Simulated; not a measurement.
The cell is COD entry 2310067, as deposited and not checked against the literature; nothing was relaxed.

An input for YbAg: DFT, PBE, all-electron LAPW, scalar-relativistic.

Command: `dft run input.yaml --threads 1 --pin off --max-ram 3072MiB --backend cpu --events-out ev --progress --plain --runs-dir out` The run took about 40 s on 1 thread of a shared machine.

```yaml
crystal:
  lattice:
    - [3.6787, 0.0, 0.0]
    - [0.0, 3.6787, 0.0]
    - [0.0, 0.0, 3.6787]
  atoms:
    - { symbol: Yb, position: [0.5, 0.5, 0.5] }
    - { symbol: Ag, position: [0.0, 0.0, 0.0] }
kpoints:
  mp_grid: { grid: [11, 11, 11] }
  band_path:
    path:
      - [0.0, 0.0, 0.0]
      - [0.0, 0.5, 0.0]
      - [0.5, 0.5, 0.0]
      - [0.0, 0.0, 0.0]
      - [0.5, 0.5, 0.5]
      - [0.0, 0.5, 0.0]
      - [0.5, 0.5, 0.5]
      - [0.5, 0.5, 0.0]
    npoints: 8
scf:
  occupations: { method: fermi_dirac, width: 0.05 }
hamiltonian:
  xc: pbe
  pseudopotentials: { kind: all_electron, lapw: { basis_error: 0.0005 } }
output:
  forces: true
  stress: true
  eigenvalues: true
  populations: true
  dos: { projected: true, de: 0.2, e_range: [-14, 8] }
```

Set-up and iterations as logged by the program (the results part is left out, to be predicted):

```
Yb: projections on atomic orbitals take those of the free atom 1s2 2s2 2p6 3s2 3p6 3d10 4s2 4p6 4d10 4f14 5s2 5p6 5d0 6s2, of charge +0.00 (hamiltonian.pseudopotentials.projection_atoms)
Ag: projections on atomic orbitals take those of the free atom 1s2 2s2 2p6 3s2 3p6 3d10 4s2 4p6 4d10 5s1, of charge +0.00 (hamiltonian.pseudopotentials.projection_atoms)
LAPW: plane waves up to 7.995 Å⁻¹, error target 5.0e-4 eV per atom; small_component_spin mean_spin; Ag in spheres of 1.482 Å, 19 of its electrons in bands, Dirac shells []; Yb in spheres of 1.704 Å, 34 of its electrons in bands, Dirac shells []
Engine: dft
Pseudopotentials: kind: all_electron
Pseudopotential: Yb, LAPW, valence charge 34, Koelling and Harmon's equation, gaussian nucleus
Pseudopotential: Ag, LAPW, valence charge 19, Koelling and Harmon's equation, gaussian nucleus
Functional definition: PBE
  parameter kappa = 0.804
  parameter beta = 0.06672455060314922
  exchange = pbe_x(kappa = kappa, mu = beta*pi^2/3)
  correlation = pbe_c(beta = beta)
Crystal: 2 atoms, lattice volume = 49.783 Å³
Basis set: ecut = 243.5084894089455 eV, 437 PW (Γ), exchange–correlation at level 2
Bands: 32, of which v1, the nominal top of the filled ones, is band 27 counted from 1 (26 counted from 0)
Symmetry: 48 space group operations
Space group: Pm-3m (ITA 221), of the structure as read, at distance tolerance 3.7e-5 Å
k-points: 56 of 1331
Non-local potential: Yb, projectors of the file, none
Non-local potential: Ag, projectors of the file, none
Initial density: superposition of atomic densities (chi_scale 0.1, normalization cell)
Initial wavefunctions: plane waves of lowest kinetic energy (no species holds an atomic orbital)
Functional: x = pbe(κ = 0.804, μ = 0.2195149727645171), c = pbe(β = 0.06672455060314922)
iter 1 solved again at ethr=5.62e-3 eV; its pass at ethr=1.00e-1 eV (dr2=2.98e0 eV) is discarded
SCF iter   1: F=—  HF=-527202.847542 eV  |F-HF|=—  |Δ(HF+E_count)|=         —  Δρ=5.72e-2  dr2=2.98e0  ethr=5.62e-3  ⟨swp⟩=2.0  Hψ=11651  notcnv=0
SCF iter   2: F=—  HF=-527253.880998 eV  |F-HF|=—  |Δ(HF+E_count)|=    5.10e1  Δρ=6.19e-2  dr2=4.37e0  ethr=5.62e-3  ⟨swp⟩=3.0  Hψ=5711  notcnv=0  recentre
iter 3 solved again at ethr=4.14e-4 eV; its pass at ethr=5.62e-3 eV (dr2=2.20e-1 eV) is discarded
SCF iter   3: F=—  HF=-527207.161478 eV  |F-HF|=—  |Δ(HF+E_count)|=    4.67e1  Δρ=1.61e-2  dr2=2.19e-1  ethr=4.14e-4  ⟨swp⟩=2.0  Hψ=9332  notcnv=0
SCF iter   4: F=—  HF=-527202.206195 eV  |F-HF|=—  |Δ(HF+E_count)|=    4.96e0  Δρ=1.34e-2  dr2=1.56e-1  ethr=4.14e-4  ⟨swp⟩=2.1  Hψ=5384  notcnv=0
SCF iter   5: F=—  HF=-527200.387066 eV  |F-HF|=—  |Δ(HF+E_count)|=    1.82e0  Δρ=6.94e-3  dr2=3.12e-2  ethr=2.94e-4  ⟨swp⟩=2.2  Hψ=5395  notcnv=0
SCF iter   6: F=—  HF=-527200.144740 eV  |F-HF|=—  |Δ(HF+E_count)|=         —  Δρ=2.96e-3  dr2=3.74e-3  ethr=5.88e-5  ⟨swp⟩=2.0  Hψ=5658  notcnv=0
the basis was enlarged: its passes take 292.4 KiB over the memory plan, 1 of 1 planned eigensolver slots
SCF iter   7: F=—  HF=-527200.387368 eV  |F-HF|=—  |Δ(HF+E_count)|=   2.43e-1  Δρ=1.89e-2  dr2=4.05e-1  ethr=7.07e-6  ⟨swp⟩=3.0  Hψ=6173  notcnv=0  recentre
SCF iter   8: F=—  HF=-527200.301352 eV  |F-HF|=—  |Δ(HF+E_count)|=   8.60e-2  Δρ=1.53e-2  dr2=2.71e-1  ethr=7.07e-6  ⟨swp⟩=2.0  Hψ=5412  notcnv=0
SCF iter   9: F=—  HF=-527200.124085 eV  |F-HF|=—  |Δ(HF+E_count)|=   1.77e-1  Δρ=2.19e-3  dr2=6.44e-3  ethr=7.07e-6  ⟨swp⟩=3.0  Hψ=5828  notcnv=0
SCF iter  10: F=—  HF=-527200.154378 eV  |F-HF|=—  |Δ(HF+E_count)|=   3.03e-2  Δρ=4.03e-3  dr2=1.62e-2  ethr=7.07e-6  ⟨swp⟩=2.2  Hψ=5425  notcnv=0  recentre
SCF iter  11: F=—  HF=-527200.124833 eV  |F-HF|=—  |Δ(HF+E_count)|=   2.95e-2  Δρ=1.38e-3  dr2=1.80e-3  ethr=7.07e-6  ⟨swp⟩=2.0  Hψ=5391  notcnv=0
SCF iter  12: F=—  HF=-527200.122850 eV  |F-HF|=—  |Δ(HF+E_count)|=   1.98e-3  Δρ=5.00e-4  dr2=2.26e-4  ethr=3.40e-6  ⟨swp⟩=2.0  Hψ=5114  notcnv=0
SCF iter  13: F=—  HF=-527200.122582 eV  |F-HF|=—  |Δ(HF+E_count)|=   2.68e-4  Δρ=7.27e-5  dr2=2.87e-6  ethr=4.27e-7  ⟨swp⟩=2.0  Hψ=5396  notcnv=0
SCF iter  14: F=—  HF=-527200.122574 eV  |F-HF|=—  |Δ(HF+E_count)|=   8.01e-6  Δρ=3.07e-5  dr2=5.16e-7  ethr=5.42e-9  ⟨swp⟩=2.1  Hψ=5401  notcnv=0
SCF iter  15: F=—  HF=-527200.122575 eV  |F-HF|=—  |Δ(HF+E_count)|=   9.95e-7  Δρ=3.71e-5  dr2=1.61e-6  ethr=9.73e-10  ⟨swp⟩=2.0  Hψ=5397  notcnv=0
SCF iter  16: F=—  HF=-527200.122575 eV  |F-HF|=—  |Δ(HF+E_count)|=   4.66e-7  Δρ=2.52e-5  dr2=6.86e-7  ethr=9.73e-10  ⟨swp⟩=2.0  Hψ=5397  notcnv=0
SCF iter  17: F=-527200.122574 eV  HF=-527200.122574 eV  |F-HF|=3.47e-8  |Δ(HF+E_count)|=   5.42e-7  Δρ=2.07e-6  dr2=3.96e-9  ethr=9.73e-10  ⟨swp⟩=2.0  Hψ=5397  notcnv=0
```

Where the f shell is localised, expect the real compound to differ from this run without U.

Task: What pressure will this run report?

Result: -0.38 GPa (positive in compression).

Task: Is there a band gap?

Result: none: with an odd electron count and no spin polarisation the bands can't all be full, a metal in this set-up (spin order or a larger cell could open a gap).
